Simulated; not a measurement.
Run on NaTiO₂ (R-3m) — compressed by 5 % along z at fixed volume; spin–orbit coupling, moments along [001]

All numbers below come from DFT, PBE, PAW with the program's default frozen-core files, fully relativistic files with spin-orbit coupling.

Command: `dft run input.yaml --threads 2 --pin off --max-ram 6144MiB --backend cpu --events-out ev --progress --plain --runs-dir out`

```yaml
crystal:
  lattice:
    - [1.5457302132, 0.8924277547, 5.1290932153]
    - [-1.5457302132, 0.8924277547, 5.1290932153]
    - [0.0, -1.7848555093, 5.1290932153]
  atoms:
    - { symbol: Na, position: [0.0, 0.0, 0.0] }
    - { symbol: Ti, position: [0.5, 0.5, 0.5], spin: 0.6, spin_axis: [0.0, 0.0, 1.0] }
    - { symbol: O, position: [0.76380361, 0.76380361, 0.76380361] }
    - { symbol: O, position: [0.23619639, 0.23619639, 0.23619639] }
magnetization:
  noncollinear: true
  spin_orbit: true
kpoints:
  mp_grid: { grid: [9, 9, 9] }
scf:
  occupations: { method: fermi_dirac, width: 0.1 }
  convergence: { dr2_threshold: 1.0e-09 }
  max_iter: 120
  lower_state_search: "off"
hamiltonian:
  xc: pbe
  pseudopotentials: { kind: paw_fr }
output:
  eigenvalues: false
  hubbard: { sites: [{ species: Ti, l: d }] }
```

The program prints:

```
settings of this run that can trade accuracy for cost: output.eigenvalues: false. Do not mix this run's numbers with those of runs without the same settings; the input reference describes each key
basis.fft_grid_basis auto: the FFT boxes are laid along the combinations [[1, 0, -1], [0, 1, -1], [0, 0, 1]] of the cell's own vectors, 3.091, 3.091 and 5.431 Å long. The dense box has 24×24×40 points. Along the cell's own vectors, as sized, it would have 40×40×40, 2.78 times as many. Of the 6 symmetry operations that the crystal satisfies within crystal.symmetry.tolerance (time reversal apart; of …
Engine: dft
Pseudopotentials: kind: paw_fr
Pseudopotential: Na, paw_fr, valence charge 9, recommended cutoff 420 eV (normal), Na.paw#standard-fr
Pseudopotential: Ti, paw_fr, valence charge 12, recommended cutoff 420 eV (normal), Ti.paw#standard-fr
Pseudopotential: O, paw_fr, valence charge 6, recommended cutoff 420 eV (normal), O.paw#standard-fr
Functional definition: PBE
  parameter kappa = 0.804
  parameter beta = 0.06672455060314922
  exchange = pbe_x(kappa = kappa, mu = beta*pi^2/3)
  correlation = pbe_c(beta = beta)
Crystal: 4 atoms, lattice volume = 42.452 Å³
Basis set: ecut = 420 eV, 833 PW (Γ), FFT grids on a1−a3, a2−a3, a3
Bands: 42, of which v1, the nominal top of the filled ones, is band 33 counted from 1 (32 counted from 0)
Symmetry: 6 space group operations + 6 with time reversal
Magnetic group: BNS 166.101 (UNI 1331), of the structure as read, at distance tolerance 3.5e-5 Å
k-points: 85 of 729 (time reversal used)
Projection manifold: j_resolved (fully-relativistic pseudo-atomic orbitals)
Non-local potential: Na, projectors of the file, l = 0: 3, l = 1: 4, l = 2: 2
Non-local potential: Ti, projectors of the file, l = 0: 3, l = 1: 4, l = 2: 6, l = 3: 2
Non-local potential: O, projectors of the file, l = 0: 2, l = 1: 4, l = 2: 2
PAW form: soft (Blöchl's): semilocal exchange-correlation on the pseudo side does not see the compensation charge
PAW one-centre angular grid: Na, 110 points (default); XC on 185 of its mesh's 2595 points in the sphere
PAW one-centre angular grid: Ti, 590 points (default); XC on 96 Gauss nodes
PAW one-centre angular grid: O, 110 points (default); XC on 64 Gauss nodes
Initial density: superposition of atomic densities (chi_scale 0.1, normalization cell, long waves kept (reshape's long-wave potential 0.07 eV rms))
Starting moments: Σ|m| = 0.6 μB on 1 of 4 sites
Initial wavefunctions: pseudopotential atomic-orbital guess
Functional: x = pbe(κ = 0.804, μ = 0.2195149727645171), c = pbe(β = 0.06672455060314922)
SCF iter   1: F=—  HF=-5126.109495 eV  |F-HF|=—  |Δ(HF+E_count)|=         —  Δρ=7.71e-2  dr2=1.59e0  dr2_m=1.91e-2  ethr=3.10e-3  |M|=5.94e-1 ∫|m|=6.15e-1 μB  |m|>n=0.0e0 m-floor=0.0e0 τ_xc=4.3e-14 mc-row=0.0e0  β_m=0.30  ⟨swp⟩=7.0  Hψ=17006  notcnv=0
preconditioner: auto → Kerker (q_TF=auto, 2.616 Å⁻¹)  [metal: Δε(μ)=0.005 eV  Ē_g=9.885 eV  σ=0.100 eV  W_gap=0.01  n_scr=16 (ndim 8)  ℏωp=23.5 eV  f_vac=0.000  D(μ)=2.64/eV (n_scr^D=28)]
spin=Noncollinear: Kerker preconditioning applied to the charge; magnetization (m_x, m_y, m_z) channels mix plain (no charge-response kernel on spin).
SCF iter   2: F=—  HF=-5125.835157 eV  |F-HF|=—  |Δ(HF+E_count)|=   2.74e-1  Δρ=4.57e-2  dr2=6.07e-1  dr2_m=1.09e-2  ethr=3.10e-3  |M|=6.09e-1 ∫|m|=6.25e-1 μB  |m|>n=0.0e0 m-floor=0.0e0 τ_xc=3.1e-5 mc-row=0.0e0  β_m=0.30  ⟨swp⟩=2.1  Hψ=5076  notcnv=0
[...]
SCF iter  13: F=—  HF=-5125.760925 eV  |F-HF|=—  |Δ(HF+E_count)|=   1.36e-7  Δρ=3.48e-5  dr2=3.65e-7  dr2_m=8.77e-8  ethr=7.22e-9  |M|=9.45e-1 ∫|m|=9.82e-1 μB  |m|>n=0.0e0 m-floor=0.0e0 τ_xc=4.1e-4 mc-row=0.0e0  β_m=0.90  ⟨swp⟩=2.0  Hψ=5031  notcnv=0
SCF iter  14: F=—  HF=-5125.760925 eV  |F-HF|=—  |Δ(HF+E_count)|=   1.08e-7  Δρ=1.30e-5  dr2=3.69e-8  dr2_m=8.62e-9  ethr=1.11e-9  |M|=9.45e-1 ∫|m|=9.82e-1 μB  |m|>n=0.0e0 m-floor=0.0e0 τ_xc=4.1e-4 mc-row=0.0e0  β_m=0.89  ⟨swp⟩=2.0  Hψ=5658  notcnv=0
SCF iter  15: F=—  HF=-5125.760925 eV  |F-HF|=—  |Δ(HF+E_count)|=   7.35e-9  Δρ=2.90e-6  dr2=3.47e-9  dr2_m=6.33e-10  ethr=1.12e-10  |M|=9.45e-1 ∫|m|=9.82e-1 μB  |m|>n=0.0e0 m-floor=0.0e0 τ_xc=4.1e-4 mc-row=0.0e0  β_m=0.95  ⟨swp⟩=2.0  Hψ=6314  notcnv=0
SCF iter  16: F=-5125.760925 eV  HF=-5125.760925 eV  |F-HF|=1.82e-11  |Δ(HF+E_count)|=   1.78e-9  Δρ=6.61e-7  dr2=1.65e-10  dr2_m=4.75e-12  ethr=3.03e-12  |M|=9.45e-1 ∫|m|=9.82e-1 μB  |m|>n=0.0e0 m-floor=0.0e0 τ_xc=4.1e-4 mc-row=0.0e0  ⟨swp⟩=2.5  Hψ=6934  notcnv=0
SCF 1 converged in 16 iterations: F = -5125.760925 eV  dr2 = 1.65e-10
  greatest PAW one-centre occupation: 0.999 electrons in one spin orbital (limit 2), on the Na atom at site 0 (counted from 0), in its partial waves of l = 0
SCF converged after 16 iterations
Magnetization: |M| = 0.9451 μB,  M = (+0.0000, +0.0000, +0.9451) μB
Absolute magnetization: 0.9832 μB (∫|m|, with the PAW one-centre terms)
  site 0: m = (+0.0000, +0.0000, +0.0017) μB, |m| = 0.0017 μB  (R = 0.96 Å)
  site 1: m = (+0.0000, +0.0000, +0.6319) μB, |m| = 0.6319 μB  (R = 0.86 Å)
  site 2: m = (+0.0000, +0.0000, +0.0056) μB, |m| = 0.0056 μB  (R = 0.86 Å)
  site 3: m = (+0.0000, +0.0000, +0.0056) μB, |m| = 0.0056 μB  (R = 0.86 Å)
Free energy (F): -5125.760925 eV
Harris-Foulkes:  -5125.760925 eV  (|F-HF|=1.82e-11)
Internal energy: -5125.707251 eV  (E = F + TS)
E sigma→0 (E₀):  -5125.734088 eV
Entropy (-TS):   -0.053674 eV (-13.419 meV/atom)
Fermi energy:    11.779648 eV
--- Per-component energies (eV) ---
  E_band       = -331.770673
  E_kinetic    = 747.199030
  E_local      = -2489.252207  (includes V_loc(G=0)·N_el)
  E_nonlocal   = 218.505881
  E_hartree    = 918.104364
  E_xc         = -286.714927
  E_vxc        = -363.982877  (∫ρ·V_xc dr)
  E_paw        = -1626.267742  (= ΣΔE_a)
  E_vpaw       = -280.454490  (= ΣTr[D̂ρ^β])
  E_aug_tail   = 0.005006  (compensation charges beyond the density's cutoff)
  E_ewald      = -2607.286656
  E_smearing   = -0.053674  (= −TS)
  E_closure    = -0.000000  (closes the sum)
  Σ components = -5125.760925   (vs F -5125.760925, Δ=0.00e0)
--- Occupation matrices: 1 shell (Löwdin-built; ε = 2.00e-2, provisional) ---
  Ti1 d_3D: site group D3d (-3m)
  Ti1 d_3D spinor Tr n = 2.5345  λ = 0.115 0.119 0.119 0.229 0.229 0.238 0.239 0.393 0.397 0.454  [3× z2 0.33 E1/2g(0.67) | 4× x2-y2 0.28 E1/2g(0.50) | 2× xz 0.34 E1/2g(0.50) | z2 1.00 E1/2g(1.00)]
  Tr n, λ and their labels are of the run-group-symmetrised matrices; stabiliser: 12 of 24 elements of G0×{1,Θ} (closed), max defect 1.6e-15 at τ = 4.2e-3
settings of this run that can trade accuracy for cost: output.eigenvalues: false. Do not mix this run's numbers with those of runs without the same settings; the input reference describes each key
```

occupations.tsv:

```
# site	symbol	l	channel	k	occupation	cluster	real_ylm_label	real_ylm_weight	cubic_label	cubic_weight	pseudocubic_irrep	site_irrep	w_site_irrep	cell_site_irrep	w_cell_site_irrep
# site_irrep/w_site_irrep = the cluster's dominant irrep under the shell's site group (Mulliken, in the setting of the per-shell frame z, x; double-valued rows on a spinor block under rep=spin_orbital) and its weight, the cluster's purity; - without a site group
# cell_site_irrep/w_cell_site_irrep = the same under the site's group on the run's cell, the crystal's operations that keep its lattice, with its own per-shell comment where it differs; - as there, and where that group is no smaller or either group is refused
# basis = Löwdin-built
# labels = run-group-symmetrised matrices
# epsilon = 0.02 provisional = true under_converged = false
# stabiliser = 12/24 closed max_defect = 1.5523e-15 tolerance = 0.0042426
# site 1 Ti l=2_3D: orbit=1, site group D3d (-3m), |G|=12, z=[0.000000, 0.000000, 1.000000], x=[1.000000, 0.000000, 0.000000], rep=spin_orbital
1	Ti	2_3D	spinor	0	0.114926	0	z2	0.3333	z2	0.3333	-	E1/2g	0.6667	-	-
1	Ti	2_3D	spinor	1	0.119438	0	z2	0.3333	z2	0.3333	-	E1/2g	0.6667	-	-
1	Ti	2_3D	spinor	2	0.119452	0	z2	0.3333	z2	0.3333	-	E1/2g	0.6667	-	-
1	Ti	2_3D	spinor	3	0.229417	1	x2-y2	0.2802	x2-y2	0.2802	-	E1/2g	0.5000	-	-
1	Ti	2_3D	spinor	4	0.229494	1	x2-y2	0.2802	x2-y2	0.2802	-	E1/2g	0.5000	-	-
1	Ti	2_3D	spinor	5	0.238075	1	x2-y2	0.2802	x2-y2	0.2802	-	E1/2g	0.5000	-	-
1	Ti	2_3D	spinor	6	0.239224	1	x2-y2	0.2802	x2-y2	0.2802	-	E1/2g	0.5000	-	-
1	Ti	2_3D	spinor	7	0.393272	2	xz	0.3435	xz	0.3435	-	E1/2g	0.5000	-	-
1	Ti	2_3D	spinor	8	0.397420	2	xz	0.3435	xz	0.3435	-	E1/2g	0.5000	-	-
1	Ti	2_3D	spinor	9	0.453735	3	z2	0.9999	z2	0.9999	-	E1/2g	1.0000	-	-
# Tr n = 2.534452
```

Site moments (μB): Na1 (0.00, 0.00, 0.00); Ti2 (0.00, 0.00, 0.63); O3 (0.00, 0.00, 0.01); O4 (0.00, 0.00, 0.01). Cell moment 0.95 μB.

The runs typed with the search for lower states off end where their start leads. The magnetic state is the one that this cell and start allow. It needn't be the compound's measured order, which may need a larger cell or be absent.

It took 30 s on 2 threads of Arm Neoverse V2 (shared host), peak memory 0.61 GiB.
